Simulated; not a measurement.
Runs of the program on CuO (Tenorite). Symmetry: C2/c, No. 15, monoclinic system. The conventional cell has a = 4.684 Å, b = 3.423 Å, c = 5.129 Å, α = 90.00°, β = 99.54°, γ = 90.00°. Around Cu (site symmetry -1) lie 4 O at 1.95 to 1.96 Å. Around O (site symmetry 2) lie 4 Cu at 1.95 to 1.96 Å.

```tsv
task	level	cell	k mesh	points for each segment of the path	atoms under strain	gap on the mesh (eV)	pressure (GPa)	relaxed volume (Å³/atom)	largest force (eV/Å)
relaxation of cell and atoms	revPBE	relaxed	10 × 10 × 5	-	-	-	0.0	11.50	-
band structure	BLYP	as given	10 × 10 × 5	14	-	none	12.5	-	0.23
relaxation of cell and atoms	BLYP	relaxed	10 × 10 × 5	-	-	none	0.0	(b)	-
elastic constants	LDA	as given	7 × 7 × 4	-	relaxed	none	-6.7	-	-
elastic constants	PBEsol	as given	7 × 7 × 4	-	clamped	none	(a)	-	0.38
```

Alike in all rows: potentials or basis built-in PAW; no spin polarisation; cutoff (eV) 420; smearing fermi-dirac 0.05 eV.

Question: Fill in the values left out.

Answer: (a) -2.7; (b) 11.65.

Caveats: the run has no spin polarisation; the PAW data sets come from PBE, with cores solved anew for the run's functional, which leaves a small shift of forces and pressure; semilocal functionals often make such compounds metallic where correlation or magnetic order opens a gap, which also shifts bond lengths (some runs); the plane-wave basis is chosen anew once the cell has moved, so the energies of steps on either side of that aren't comparable (some runs); elastic constants of metals need much finer meshes, so these are rough (some runs); the volume moved by +13 % from the deposited cell, more than functionals usually miss (some runs); the volume moved by +15 % from the deposited cell, more than functionals usually miss (some runs).

A gap of «none» marks a metal or a gap under the smearing width.

Runs at the PBE level aren't shown here.

Wall-clock times with 4 atoms in the input: BLYP band structure, 18 s; PBEsol elastic-constant run, 1.8 min; revPBE cell relaxation, 3.8 min; BLYP cell relaxation, 4 min; LDA elastic-constant run, 6.7 min. They ran on 2 threads of Intel Xeon at 2.5 GHz (Skylake/Cascade Lake). Launch command: `dft run input.yaml --threads 2 --pin off --max-ram 5632MiB --backend cpu --events-out ev --progress --plain --runs-dir out`. Each time covers all that its run computed. The hosts were shared with other jobs. The program was a development build.
